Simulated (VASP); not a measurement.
LaCuSb2:

```
La Sb Cu
1.0
     4.39655    0.00000    0.00000
     0.00000    4.39655    0.00000
     0.00000    0.00000   10.37949
La Sb Cu
2 4 2
Direct
  0.50000 0.00000 0.24929
  0.00000 0.50000 0.75071
  0.50000 0.00000 0.64336
  0.00000 0.50000 0.35664
  0.00000 0.00000 0.00000
  0.50000 0.50000 0.00000
  0.00000 0.00000 0.50000
  0.50000 0.50000 0.50000
```

The cell is a database's computed one.

| Item | Value |
| --- | --- |
| Program | VASP 6.6.1 |
| Task | single point |
| Functional | PBE |
| Potentials or basis | VASP PAW PBE potentials, release 64 (La, Sb, Cu) |
| Cutoff | 520 eV |
| k mesh | 6 × 6 × 3 |
| Occupations | fermi-dirac, width 0.05 eV |
| Spin | no spin polarisation |

On this cell: pressure 0.6 GPa; largest force 0.403 eV/Å; band gap on the k mesh none (metal or under the smearing width).

The same run follows on a disturbed copy (atoms moved at random, drawn with an rms of 0.05 Å):

```xyz
8
Lattice="4.3965 0.0000 0.0000 0.0000 4.3965 0.0000 0.0000 0.0000 10.3795" Properties=species:S:1:pos:R:3 pbc="T T T"
La    2.2254   -0.0060    2.6059
La    0.0558    2.2028    7.8105
Sb    2.2151   -0.0016    6.6360
Sb    0.0145    2.2347    3.6841
Sb   -0.0208    0.0027   -0.0314
Sb    2.2093    2.2125   -0.0023
Cu    0.0306    0.0245    5.1740
Cu    2.1504    2.1775    5.2265
```

Question: What does the disturbed cell give?

Answer: The energy (extrapolated to zero smearing) moves by +5.3 meV/atom; pressure 0.7 GPa; largest force 0.688 eV/Å; band gap on the k mesh none (metal or under the smearing width).

Forces in eV/Å, atoms in the order of the input:
```
La  -0.071  0.147  0.142
La  -0.217 -0.009 -0.480
Sb   0.206 -0.062  0.653
Sb  -0.158 -0.170 -0.338
Sb   0.105  0.020  0.200
Sb   0.001 -0.035  0.054
Cu  -0.047  0.053 -0.011
Cu   0.182  0.057 -0.220
```

Stress tensor (GPa, compression positive):
```
 0.22 -0.01  0.20
-0.01  0.51 -0.11
 0.20 -0.11  1.40
```

Time and hardware: of two timed runs behind this (PBE single point; inputs of 8 atoms), the shorter needed 3.4 min of wall time and the longer 8.2 min, on one MPI rank of AMD EPYC 9R45 (Zen 5). Launch command: `mpirun -np 1 vasp_std > vasp.out`. The hosts were shared with other jobs, which can slow a run.
